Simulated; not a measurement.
A plane-wave DFT run (scalar-relativistic PAW potentials unless the input names others): input and command.

```yaml
crystal:
  lattice:
    - [2.8550774342, 0.0, 0.0]
    - [-1.4275387171, 2.4725695878, 0.0]
    - [0.0, 0.0, 5.5930374761]
  atoms:
    - { symbol: Ti, position: [0.3333333333, 0.6666666667, 0.25] }
    - { symbol: Ti, position: [0.6666666667, 0.3333333333, 0.75] }
    - { symbol: O, position: [0.0, 0.0, 0.0] }
    - { symbol: O, position: [0.0, 0.0, 0.5] }
basis:
  ecutwfc: 500
  ecutrho_ratio: 1
kpoints:
  mp_grid: { grid: [18, 18, 8] }
hamiltonian:
  xc: r2scan
scf:
  occupations: { method: gaussian, width: 0.1 }
  max_iter: 80
output:
  forces: true
  eigenvalues: true
  stress: true
```

```bash
dft run input.yaml --threads 1 --pin off --max-ram 2560MiB --backend cpu --events-out ev --progress --plain --runs-dir out
```

Abridged log:
```
Pseudopotentials: kind: paw
Pseudopotential: Ti, paw, valence charge 12, recommended cutoff 500 eV (meta_gga)
Pseudopotential: O, paw, valence charge 6, recommended cutoff 500 eV (meta_gga)
Functional definition: r2SCAN
Crystal: 4 atoms, lattice volume = 39.483 Å³
Basis set: ecut = 500 eV, 1005 PW (Γ), exchange–correlation on 64×64×128 points (64 copies of the dense FFT grid, shifted against one another)
Bands: 22, of which v1, the nominal top of the filled ones, is band 18 counted from 1 (17 counted from 0)
Symmetry: 24 space group operations
Space group: P63/mmc (ITA 194), of the structure as read, at distance tolerance 3.4e-5 Å
k-points: 185 of 2592
Initial density: superposition of atomic densities (neutral atoms: chi_scale 0, normalization atom), corrected by the library's trained network
Initial wavefunctions: pseudopotential atomic-orbital guess
Functional: x = r2scan, c = r2scan; τ floored in thin density (d = 2e-4 eV/Å³)
SCF iter   1: F=—  HF=-6152.208811 eV  |F-HF|=—  |Δ(HF+E_count)|=         —  Δρ=2.58e-2  dr2=2.12e-1  dr2_τ=3.43e-1  ethr=1.77e-3  ⟨swp⟩=4.6  Hψ=17298  notcnv=0
SCF iter   2: F=—  HF=-6152.343065 eV  |F-HF|=—  |Δ(HF+E_count)|=   1.34e-1  Δρ=1.07e-2  dr2=1.80e-2  dr2_τ=5.40e-3  ethr=5.89e-4  ⟨swp⟩=2.5  Hψ=8583  notcnv=0
SCF iter   3: F=—  HF=-6152.347781 eV  |F-HF|=—  |Δ(HF+E_count)|=   4.72e-3  Δρ=5.10e-3  dr2=3.60e-3  dr2_τ=3.35e-5  ethr=5.01e-5  ⟨swp⟩=2.7  Hψ=5340  notcnv=0
SCF iter   4: F=—  HF=-6152.350088 eV  |F-HF|=—  |Δ(HF+E_count)|=   2.31e-3  Δρ=8.18e-4  dr2=1.98e-4  dr2_τ=1.15e-5  ethr=9.99e-6  ⟨swp⟩=2.8  Hψ=6683  notcnv=0
SCF iter   5: F=—  HF=-6152.350132 eV  |F-HF|=—  |Δ(HF+E_count)|=   4.33e-5  Δρ=3.05e-4  dr2=3.27e-5  dr2_τ=3.86e-6  ethr=5.50e-7  ⟨swp⟩=2.0  Hψ=5922  notcnv=0
SCF iter   6: F=—  HF=-6152.350126 eV  |F-HF|=—  |Δ(HF+E_count)|=   5.29e-6  Δρ=1.08e-4  dr2=4.81e-6  dr2_τ=9.20e-8  ethr=9.09e-8  ⟨swp⟩=2.0  Hψ=5225  notcnv=0
SCF iter   7: F=-6152.350126 eV  HF=-6152.350126 eV  |F-HF|=1.26e-8  |Δ(HF+E_count)|=   7.08e-7  Δρ=1.73e-5  dr2=7.09e-8  dr2_τ=3.47e-9  ethr=2.78e-10  ⟨swp⟩=3.5  Hψ=17197  notcnv=0
SCF 1 converged in 7 iterations: F = -6152.350126 eV  dr2 = 7.09e-8
SCF converged after 7 iterations
Free energy (F): -6152.350126 eV
Harris-Foulkes:  -6152.350126 eV  (|F-HF|=1.26e-8)
Internal energy: -6152.348435 eV  (E = F + TS)
E sigma→0 (E₀):  -6152.349280 eV
Entropy (-TS):   -0.001691 eV (-0.423 meV/atom)
Fermi energy:    16.833408 eV
--- Forces (eV/Å), atoms counted from 1 ---
  atom   1  Ti     0.00000000     0.00000000     0.00000000
  atom   2  Ti     0.00000000     0.00000000     0.00000000
  atom   3  O      0.00000000     0.00000000     0.00000000
  atom   4  O      0.00000000     0.00000000     0.00000000
--- Stress (GPa, compression-positive) ---
        7.040035       0.000000       0.000000
        0.000000       7.040035       0.000000
        0.000000       0.000000       5.603498
  P = ⅓ Tr σ = 6.5612 GPa (65.612 kbar)
```

Question: What should be changed?

Answer: The fault is a density cutoff too low for products of the waves, which reach up to 4 times the waves' cutoff (basis.ecutrho_ratio: not typed → 1, the first being the value of the sound run). Setting it back cures it. The log, from which this was withheld above, says: «Warning: basis.ecutrho_ratio = 1 (ecutrho = 500 eV) is below the records' recommended 2000 eV» «settings of this run that can trade accuracy for cost: basis.ecutrho_ratio < 4. Do not mix this run's numbers with those of runs without the same settings; the input reference describes each key» The run converged all the same, with an energy at zero smearing 218 meV/atom below the reference's, pressure 6.56 GPa, largest force 0.000 eV/Å, no gap on the mesh, so convergence alone doesn't show that an input is right. A reference run on usual settings, whose relaxation ended at this geometry, converged, and the end of its own relaxation has pressure -6.91 GPa, largest force 0.000 eV/Å, no gap on the mesh (its cell was held, or driven to that pressure on purpose).

Time: 67 s on 1 thread of Intel(R) Xeon(R) Processor @ 2.50GHz (Skylake/Cascade Lake) (shared host), peak memory 0.51 GiB.